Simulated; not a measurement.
## CF4 with an F vacancy: Gradients around a point defect

Defect: an F vacancy, cell charge +1, 39 atoms; a supercell of CF4 (space group C2/c) built from a Materials Project structure (computed, not necessarily an observed phase), with the ions relaxed around the defect (PBE).

```
C F
1.0
    -4.11776    4.18288    7.11250
    -4.11776   -4.18288    7.11250
    12.37618    0.00000   -7.11250
C F
8 31
Direct
  0.15895 0.60078 0.51150
  0.64858 0.09512 0.49454
  0.67094 0.59107 0.00625
  0.15555 0.02257 0.94840
  0.82920 0.40787 0.49412
  0.33920 0.90792 0.49992
  0.34386 0.40680 0.99799
  0.85326 0.91237 0.00523
  0.67670 0.78274 0.15497
  0.65571 0.28530 0.64401
  0.16696 0.79350 0.66442
  0.47584 0.58338 0.85619
  0.96809 0.08797 0.85803
  0.96855 0.59881 0.36540
  0.45699 0.08929 0.34496
  0.84434 0.71918 0.85517
  0.34335 0.22346 0.85174
  0.33139 0.71645 0.34981
  0.82511 0.22484 0.34598
  0.53335 0.41407 0.14764
  0.03301 0.91268 0.15144
  0.01420 0.40776 0.64019
  0.53311 0.91452 0.64949
  0.64170 0.40792 0.45383
  0.16138 0.91098 0.47066
  0.16236 0.39612 0.95955
  0.66278 0.93152 0.96995
  0.83382 0.59734 0.53776
  0.33426 0.08853 0.53095
  0.33315 0.59455 0.03377
  0.87220 0.08928 0.04312
  0.33923 0.59997 0.54468
  0.82890 0.09038 0.52557
  0.84755 0.58776 0.03404
  0.33565 0.10421 0.04590
  0.16190 0.42083 0.47973
  0.65109 0.91434 0.46264
  0.67975 0.41070 0.97738
  0.16366 0.87892 0.94481
```

Atoms are numbered from 1 in the order listed; like atoms form one site, named after its first atom.

The vacancy sits at fractional position (0.1644, 0.2782, 0.1483).

Computed with an electronic-structure code: DFT, PBE, plane waves and PAW, scalar-relativistic, 420 eV cutoff, Γ-centred 3×3×3 k-points, Fermi–Dirac smearing 0.01 eV, cell charge +1.

V_zz is the principal component of the electric field gradient with the largest magnitude, and η = (V_xx − V_yy)/V_zz.

Problem. List the sites by distance from the defect with their parameters.

Solution. The run is not spin-polarised.

```json
{"site": "C4", "atoms alike": "1", "distance (Å)": "1.79", "V_zz (10²¹ V/m²)": "2.22", "η": "0.01"}
{"site": "F35", "atoms alike": "1", "distance (Å)": "2.04", "V_zz (10²¹ V/m²)": "25.2", "η": "0.65"}
{"site": "F13", "atoms alike": "1", "distance (Å)": "2.11", "V_zz (10²¹ V/m²)": "25.2", "η": "0.65"}
{"site": "F39", "atoms alike": "1", "distance (Å)": "2.34", "V_zz (10²¹ V/m²)": "25.2", "η": "0.65"}
{"site": "F31", "atoms alike": "1", "distance (Å)": "2.79", "V_zz (10²¹ V/m²)": "27.6", "η": "0.03"}
{"site": "F24", "atoms alike": "1", "distance (Å)": "2.89", "V_zz (10²¹ V/m²)": "27.8", "η": "0.01"}
{"site": "F15", "atoms alike": "1", "distance (Å)": "2.92", "V_zz (10²¹ V/m²)": "27.9", "η": "0.00"}
{"site": "F38", "atoms alike": "1", "distance (Å)": "2.96", "V_zz (10²¹ V/m²)": "27.7", "η": "0.01"}
{"site": "F32", "atoms alike": "1", "distance (Å)": "3.01", "V_zz (10²¹ V/m²)": "27.9", "η": "0.03"}
{"site": "C7", "atoms alike": "1", "distance (Å)": "4.52", "V_zz (10²¹ V/m²)": "0.13", "η": "1.00"}
{"site": "F17", "atoms alike": "1", "distance (Å)": "5.22", "V_zz (10²¹ V/m²)": "27.8", "η": "0.01"}
```

The nearest sites are listed, then the nearest (where missing) and the farthest of each element: 11 of 39 sites, with |V_zz| up to 27.9 on the others.

In the pure host the sites of C and F aren't cubic and carry a gradient already, which isn't given here, so their values aren't the defect's effect alone.

The defect repeats with the cell of 39 atoms, so it feels its images. F17 lies about as near to a second image as to the first, so V_zz and η there (zeros too) aren't those beside a lone defect. A uniform background compensates the cell's charge. Where η is near 1 the sign of V_zz means little.

The run behind this (39 atoms in its input) took 6 min (wall time) on 4 threads of Arm Neoverse V2. Command: `dft run input.yaml --threads 4 --pin off --max-ram 8192MiB --backend cpu --events-out ev --progress --plain --runs-dir out`. The machine was shared, so the time is rough. The program was a development build.
